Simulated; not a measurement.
# NaAg$_{2}$: reading a single point

```yaml
crystal:
  lattice:
    - [0.00000, 3.95038, 3.95038]
    - [3.95038, 0.00000, 3.95038]
    - [3.95038, 3.95038, 0.00000]
  atoms:
    - { symbol: Ag, position: [0.62500, 0.62500, 0.62500] }
    - { symbol: Ag, position: [0.12500, 0.62500, 0.62500] }
    - { symbol: Ag, position: [0.62500, 0.62500, 0.12500] }
    - { symbol: Ag, position: [0.62500, 0.12500, 0.62500] }
    - { symbol: Na, position: [0.00000, 0.00000, 0.00000] }
    - { symbol: Na, position: [0.25000, 0.25000, 0.25000] }
```

Method: PBE, no spin polarisation; PAW, plane waves to 420 eV, 8×8×8 Γ-centred mesh, fermi-dirac occupations (width 0.1 eV), atoms fixed.

Is it stable against the elements?

-0.10 eV an atom against the elements' usual phases (free molecules for gases, crystals otherwise, with no correction for O₂ or N₂), so it is bound against them; other compounds may still compete. Relaxing would lower it.

What do density and ELF say about some of the short contacts?

Ag–Ag at 2.79 Å: least valence density 0.27 e/Å³ and ELF 0.19 there. Ag–Na at 3.28 Å: least valence density 0.05 e/Å³ and ELF 0.05 there. Na–Na at 3.42 Å: least valence density 0.03 e/Å³ and ELF 0.09 there, so no covalent bond. These are pseudo-fields; inside the PAW spheres they differ from the all-electron ones.

What does the stress say?

The pressure is 2.4 GPa (compression positive), so with the atoms held at these fractions the cell would first expand.

Which element gives electrons and which takes them?

Bader charges in e: Na +0.76, Ag -0.38. In the mean Na gives up most and Ag takes most.

Metal or insulator?

It is a metal, with about 1.7 states/eV a cell as the mean within 0.25 eV of the Fermi level.

Origin: a database entry at a rescaled volume.

Run time: the run behind this (6 atoms in its input) took 37 s (wall time) on one thread (processor not recorded). The program was a development build.
